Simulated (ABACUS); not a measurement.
The system is Pd.

```
CELL_PARAMETERS angstrom
2.78367 0.00000 0.00000
-1.39183 2.41072 0.00000
0.00000 0.00000 4.62889
ATOMIC_POSITIONS crystal
Pd 0.33333 0.66667 0.25000
Pd 0.66667 0.33333 0.75000
```

This isn't the form of Pd at room conditions, which is fcc.

```yaml
Program: ABACUS 3.10.1
Task: single point
Functional: PBE
Potentials_or_basis: PseudoDojo NC SR 0.4.1 PBE standard
Cutoff: 1116 eV
Density_cutoff: 4463 eV
Basis: plane waves
k_mesh: 11 × 11 × 6
Occupations: fermi-dirac, width 0.05 eV
Spin: no spin polarisation
```

On this cell: largest force under 0.003 eV/Å; band gap on the k mesh none (metal or under the smearing width).

The same run follows on a disturbed copy (atoms moved at random, drawn with an rms of 0.05 Å):

```
Pd
1.0
     2.78367    0.00000    0.00000
    -1.39183    2.41072    0.00000
     0.00000    0.00000    4.62889
Pd
2
Direct
  0.32850 0.69168 0.24099
  0.66929 0.34399 0.75873
```

Problem. What changes?

Solution. The energy (extrapolated to zero smearing) moves by +14.6 meV/atom; largest force 0.673 eV/Å; band gap on the k mesh none (metal or under the smearing width).

Forces in eV/Å, atoms in the order of the input:
```
Pd   0.034 -0.034  0.671
Pd  -0.034  0.034 -0.671
```

Of two timed runs behind this (PBE single point; inputs of 2 atoms), the shorter took 12 s of wall time and the longer 41 s, on 4 MPI ranks of Intel Xeon at 2.6 GHz (Ice Lake). Launch command: `OMP_NUM_THREADS=1 mpirun -np 4 abacus > log`. The hosts were shared with other jobs, which can slow a run.
